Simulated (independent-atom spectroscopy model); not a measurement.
# Na₂La₂Ti₃O₁₀: ion backscattering

Material: Na₂La₂Ti₃O₁₀, density 4.815 g/cm³ (from a DFT-relaxed cell). Calculated for a thin film: kinematic factor at the mean atomic weight, Rutherford cross section in the laboratory frame with L'Ecuyer screening, area = atoms × cross section. Energy loss, isotope splitting and nuclear resonances are left out, resolution is ideal, and atoms about as light as the ion give no peak.

Conditions: 2 MeV ⁴He ions, scattering angle 120°.

```tsv
energy (keV)	assignment	relative intensity	kinematic factor	cross section (b/sr)
927	O	9.3	0.4635	0.137
1179	Na	3.6	0.5896	0.269
1555	Ti	22.4	0.7776	1.10
1834	La	100.0	0.9172	7.40
```

Question: How do the shares of the listed intensity compare with the atomic fractions?

Answer: La: 73.9 % of the intensity, 11.8 % of the atoms; Ti: 16.5 % of the intensity, 17.6 % of the atoms; O: 6.8 % of the intensity, 58.8 % of the atoms; Na: 2.7 % of the intensity, 11.8 % of the atoms. The Rutherford cross section grows roughly as Z².
